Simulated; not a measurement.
ZrS: zone-centre modes under pressure

ZrS, Fm-3m, a = 5.169 Å. The structure is a COD entry; whether it is the stable form wasn't checked. The program: PBEsol, PAW, 420 eV, Γ-centred 14×14×14 mesh on 2 atoms, Fermi-Dirac smearing 0.15 eV; no spin polarisation. Cell and atoms are relaxed at each pressure with the symmetry kept; optical modes at Γ by linear response, in cm⁻¹, the highest.

| P (GPa) | V (Å³/atom) | ω1 |
| --- | --- | --- |
| 0 | 17.265 | 260.8 |
| 8 | 16.441 | ? |
| 25 | 15.187 | 355.5 |

**Question.** Get the mode's Grüneisen parameter γ = −d ln ω/d ln V from the other rows and predict the missing frequency.

**Answer.** ln(V/V0) = 0.0000, -0.0489, -0.1282; a line through ln(ω/ω0) of the 2 known rows gives ω1: γ = 2.416, predicted 293.5, computed 296.8. The miss is 1.1 %: γ isn't constant over this range. In a metal these frequencies hang on the mesh and smearing.

Time and hardware: 3 timed runs behind this (PBEsol phonon) took 18 to 36 s of wall time each, on one thread of Arm Neoverse V1 or Intel Xeon 6975P-C (Granite Rapids). The hosts were shared, so the times are rough. The program was a development build.
